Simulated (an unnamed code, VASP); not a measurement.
**TiSe in VASP and in the unnamed code**

```xyz
4
Lattice="3.5590 0.0000 0.0000 -1.7795 3.0822 0.0000 0.0000 0.0000 6.2200" Properties=species:S:1:pos:R:3 pbc="T T T"
Se    1.7795    1.0274    4.6650
Se    0.0000    2.0548    1.5550
Ti    0.0000    0.0000    3.1100
Ti    0.0000    0.0000    0.0000
```

Alike in both runs: task single point; functional PBE; k mesh 9 × 9 × 5; occupations fermi-dirac, width 0.05 eV; no spin polarisation.

```csv
,VASP,unnamed code
version,VASP 6.6.1,unnamed code
potentials or method,"VASP PAW PBE potentials, release 64 (Se, Ti_sv)",unnamed-code PAW
plane-wave cutoff (eV),520,420
valence electrons in the cell,36,56
```

```tsv
	VASP	unnamed code	unnamed code less VASP
gap on the k mesh at the Fermi level (eV)	none	none	-
pressure (GPa)	4.8	4.6	-0.18
largest component of the traceless stress (GPa)	6.71	6.70	-0.005
```

A gap of «none» marks a metal or a gap that the smearing closes. The functional is the same, so the differences come from potentials, cutoffs and numerics. The two sets of potentials don't hold the same shells in valence.

How long it took:

- unnamed code: 2.3 s of wall time on 2 threads of an Arm Neoverse V1, started by `dft run input.yaml --threads 2 --pin off --max-ram 5120MiB --backend cpu --events-out ev --progress --plain --runs-dir out`.

Each time is that of a single run on a shared host, so it is rough. A time includes anything else that the run computed. The unnamed code was a development build.
